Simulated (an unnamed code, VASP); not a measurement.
## Two plane-wave programs on Si2Ru

Contents of INCAR:

```
ALGO     = Normal         # electronic algorithm
EDIFF    = 1E-7           # SCF threshold, eV
ENCUT    = 520            # plane-wave cutoff, eV
GGA      = PE             # functional
ISIF     = 2              # what is computed and relaxed
ISMEAR   = -1             # smearing method
LASPH    = T              # aspherical terms in the spheres
LCHARG   = F              # write CHGCAR
LREAL    = F              # projectors in reciprocal space
LWAVE    = F              # write WAVECAR
NBANDS   = 18             # bands
NELM     = 60             # most SCF steps
PREC     = Accurate       # precision mode
SIGMA    = 0.05           # smearing width, eV
```

KPOINTS

```
k-points
0
Gamma
  8 8 8
```

POSCAR

```
Si2Ru
1.0
    0.0000000000      2.8222243382      2.8222243382
    2.8222243382      0.0000000000      2.8222243382
    2.8222243382      2.8222243382      0.0000000000
Ru Si
1 2
Direct
    0.0000000000      0.0000000000      0.0000000000
    0.7500000000      0.7500000000      0.7500000000
    0.2500000000      0.2500000000      0.2500000000
```

The input input.yaml:

```yaml
crystal:
  lattice:
    - [0.0, 2.8222243382, 2.8222243382]
    - [2.8222243382, 0.0, 2.8222243382]
    - [2.8222243382, 2.8222243382, 0.0]
  atoms:
    - { symbol: Ru, position: [0.0, 0.0, 0.0] }
    - { symbol: Si, position: [0.75, 0.75, 0.75] }
    - { symbol: Si, position: [0.25, 0.25, 0.25] }
hamiltonian:
  xc: pbe
  pseudopotentials: { kind: paw }
kpoints:
  mp_grid: { grid: [8, 8, 8] }
scf:
  occupations: { method: fermi_dirac, width: 0.05 }
output:
  forces: true
  stress: true
  eigenvalues: true
  write_density: true
  write_potential: true
  elf: true
  volumetric_format: npy
```

Change from the starting cell: volume scaled by 0.98.

Alike in both runs: task single point; functional PBE; k mesh 8 × 8 × 8; occupations fermi-dirac, width 0.05 eV; no spin polarisation.

```csv
,VASP,unnamed code
version,VASP 6.6.1,unnamed code
potentials or method,"VASP PAW PBE potentials, release 64 (Ru_pv, Si)",unnamed-code PAW
plane-wave cutoff (eV),520,420
valence electrons in the cell,22,24
```

```csv
,VASP,unnamed code,unnamed code less VASP
gap on the k mesh at the Fermi level (eV),none,none,-
pressure (GPa),3.0,3.0,+0.01
```

A gap of «none» marks a metal or a gap that the smearing closes. With one functional, cell and mesh, what is left measures potentials, basis and numerics. The two sets of potentials don't hold the same shells in valence.

Cost of the runs:

|  | VASP | unnamed code |
| --- | --- | --- |
| wall time | not given | 0.61 s |
| run on | 1 core | 2 threads |
| processor | Intel Xeon Platinum 8488C (Sapphire Rapids) | Intel Xeon 6975P-C (Granite Rapids) |
| launch command | `mpirun -np 1 vasp_std > vasp.out` | `dft run input.yaml --threads 2 --pin off --max-ram 5120MiB --backend cpu --events-out ev --progress --plain --runs-dir out` |

Each time is that of a single run on a host shared with other jobs, which can slow it. A run may also have computed things that aren't shown. The unnamed code was a development build.
